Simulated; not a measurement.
LaTe2:

```
La Te
1.0
     4.55600    0.00000    0.00000
     0.00000    4.55600    0.00000
     0.00000    0.00000    9.17600
La Te
2 4
Direct
  0.00000 0.50000 0.72500
  0.50000 0.00000 0.27500
  0.00000 0.50000 0.36200
  0.50000 0.00000 0.63800
  0.50000 0.50000 0.00000
  0.00000 0.00000 0.00000
```

| Item | Value |
| --- | --- |
| Program | unnamed code |
| Task | relaxation of cell and atoms |
| Functional | revPBE |
| Potentials or basis | built-in PAW |
| Cutoff | 420 eV (not typed: the program's choice for these potentials) |
| k mesh | 6 × 6 × 3 |
| Occupations | fermi-dirac, width 0.05 eV |
| Spin | no spin polarisation |

At the start: volume 31.74 Å³/atom.

Task: How do energy, volume and symmetry change on relaxing?

Result: It ends after 5 steps and the volume is 32.98 Å³/atom (+3.9 %); space group P4/nmm (No. 129, to 0.05 Å).

The path:
```csv
step,energy change (eV),largest force (eV/Å),volume (Å³)
1,0.0000,0.1487,190.47
2,-0.0402,0.0656,201.17
3,-0.0507,0.0072,198.07
4,-0.0508,0.0022,197.88
5,-0.0515,0.0022,197.88
```

Final structure:
```cif
data_structure
_symmetry_space_group_name_H-M 'P 1'
_symmetry_Int_Tables_number 1
_cell_length_a 4.6035
_cell_length_b 4.6035
_cell_length_c 9.3370
_cell_angle_alpha 90.000
_cell_angle_beta 90.000
_cell_angle_gamma 90.000
_cell_volume 197.88
loop_
_atom_site_label
_atom_site_type_symbol
_atom_site_fract_x
_atom_site_fract_y
_atom_site_fract_z
_atom_site_occupancy
La1 La 0.00000 0.50000 0.72639 1
La2 La 0.50000 0.00000 0.27361 1
Te1 Te 0.00000 0.50000 0.36651 1
Te2 Te 0.50000 0.00000 0.63349 1
Te3 Te 0.50000 0.50000 0.00000 1
Te4 Te 0.00000 0.00000 0.00000 1
```

Caveat: the plane-wave basis is chosen anew once the cell has moved, so the energies of steps on either side of that aren't comparable; the PAW data sets come from PBE, with cores solved anew for the run's functional, which leaves a small shift of forces and pressure.

Time and hardware: the revPBE cell relaxation behind this (6 atoms in its input) took 43 s on 2 threads of Intel Xeon Platinum 8259CL (Skylake/Cascade Lake), with a peak memory of 0.65 GiB. Launch command: `dft run input.yaml --threads 2 --pin off --max-ram 5632MiB --backend cpu --events-out ev --progress --plain --runs-dir out`. The host was shared, so the time is rough. The program was a development build.
